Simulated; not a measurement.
## Vibrations of LiHg (Pm-3m) by finite displacements

```xyz
2
Lattice="3.2582 0.0000 0.0000 0.0000 3.2582 0.0000 0.0000 0.0000 3.2582" Properties=species:S:1:pos:R:3 pbc="T T T"
Li    0.0000    0.0000    0.0000
Hg    1.6291    1.6291    1.6291
```

Computed, not measured; unless marked otherwise by PBEsol, all-electron LAPW, scalar-relativistic. k mesh 12×12×12, Fermi-Dirac smearing of 0.050 eV, basis error target 0.5 meV/atom. The cell was relaxed by PAW under this functional.

Atoms are displaced by 0.01 Å in the smallest supercells that hold the wave vectors of a 2×2×2 mesh. Negative values stand for unstable modes.

Problem. What are the phonon energies at the solved wave vectors, in cm⁻¹?

Solution. 

```
                q  point                        modes (cm⁻¹)
0.000 0.000 0.000  Gamma                          275.0 (×3)
0.500 0.000 0.000      X  52.8 (×2), 66.4, 295.8 (×2), 311.1
0.500 0.500 0.000      M  36.0 (×2), 56.2, 274.9, 316.6 (×2)
0.500 0.500 0.500      R               62.9 (×3), 320.6 (×3)
```

Problem. Is the structure dynamically stable at these wave vectors?

Solution. Yes, no mode is unstable there; wave vectors off this mesh aren't tested.

Problem. How do the optical zone-centre modes decompose, and which are active?

Solution. Point group m-3m: Γ_opt = T1u.

| label | cm⁻¹ | activity | mostly |
| --- | --- | --- | --- |
| T1u | 275.0 | IR | Li (97 %) |

In a metal the activity is that of symmetry alone; free carriers screen the infrared modes.

Problem. How well do frozen-core PAW files reproduce these all-electron values?

Solution. With a cutoff of 420 eV and displacements of 0.0025 Å, the r.m.s. difference over the modes is 0.1 cm⁻¹; the largest difference is 274.8 (PAW) against 275.0 cm⁻¹ (LAPW).

Problem. The cell is scaled evenly to 34.071 and 35.109 Å³ (from 34.590), with free atoms relaxed and the shape held. What are the mode Grüneisen parameters γ = −d ln ω/d ln V?

Solution. For the highest mode, 328.6 cm⁻¹ in the small cell and 312.8 in the large one give γ ≈ 1.64. From the change of the dynamical matrix on each mode:

```
point   cm⁻¹     γ
Gamma  275.0  1.79
    X   52.8  1.76
    X   66.4  2.56
    X  295.8  1.63
    X  311.1  1.52
    M   36.0  4.17
    M   56.2  1.59
    M  274.9  1.75
    M  316.6  1.56
    R   62.9  2.69
    R  320.6  1.65
```

Weighted by the modes' heat capacities at 300 K, the mean on this mesh is 2.16; it moves with the q mesh, and a coarse one overweights the zone boundary.

Limits of these numbers: responses of metals move with mesh and smearing; no spin-orbit coupling on heavy atoms; the frozen-core PAW files of the compared runs were fitted under PBE, their cores solved anew for this functional.

Time and hardware: of two of the runs behind this (PBEsol phonon), the shorter took 3.7 min of wall time and the longer 24 min, on one thread of Arm Neoverse V1. Launch command: `dft run input.yaml --threads 1 --pin off --max-ram 3072MiB --backend cpu --events-out ev --progress --plain --runs-dir out`. The hosts were shared, so the times are rough. The program was a development build.
